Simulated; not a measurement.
Crystal: MnSe.

```
CELL_PARAMETERS angstrom
0.00000 2.91000 2.91000
2.91000 0.00000 2.91000
2.91000 2.91000 0.00000
ATOMIC_POSITIONS crystal
Se 0.75000 0.75000 0.75000
Mn 0.00000 0.00000 0.00000
```

Base run:

| Quantity | Value |
| --- | --- |
| Program | unnamed code |
| Functional | LDA |
| Potentials or basis | built-in PAW |
| Cutoff | 420 eV |
| Density cutoff | 1680 eV |
| k mesh | 8 × 8 × 8 |
| Occupations | fermi-dirac, width 0.05 eV |
| Spin | collinear spin, ferromagnetic start |
| Starting moments | [0.0, 4.0] μB |
| Hubbard terms | Mn d U = 6 eV |

Its results: band gap on the k mesh 0.83 eV, direct; pressure 2.8 GPa; net moment 5.00 μB per cell; site moments Se +0.02; Mn +4.45 μB.

Problem. After a change of settings the same cell gave: band gap on the k mesh 0.52 eV, indirect (least direct gap 0.90 eV); pressure 3.3 GPa; net moment 5.00 μB per cell; site moments Se +0.08; Mn +4.37 μB. Which change was it?
A. functional from LDA to r2SCAN; cutoff from 420 eV to 500 eV; density cutoff from 1680 eV to 2000 eV; hubbard terms from Mn d U = 6 eV to none; hubbard projectors from ortho-atomic (the default) to none
B. hubbard terms from Mn d U = 6 eV to Mn d U = 3 eV
C. hubbard terms from Mn d U = 6 eV to none; hubbard projectors from ortho-atomic (the default) to none
D. functional from LDA to PBEsol

Solution. A.

Caveats: the magnetic or orbital state may not be the lowest; a cell with one magnetic atom can't hold antiferromagnetic order, which such compounds often take; the PAW data sets come from PBE, with cores solved anew for the run's functional, which leaves a small shift of forces and pressure; the density of states is complete only up to the lowest level of the last band computed (some runs).

Not every run made on this cell is shown here.

Cost: 9 timed runs behind this (inputs of 2 atoms) took 4.7 to 25 s of wall time each (median 8.6 s), on 2 threads of Arm Neoverse V2 or Intel Xeon 6975P-C (Granite Rapids). Among them: r2SCAN band structure, 25 s. Launch command: `dft run input.yaml --threads 2 --pin off --max-ram 5632MiB --backend cpu --events-out ev --progress --plain --runs-dir out`. The hosts were shared, and the program was a development build.
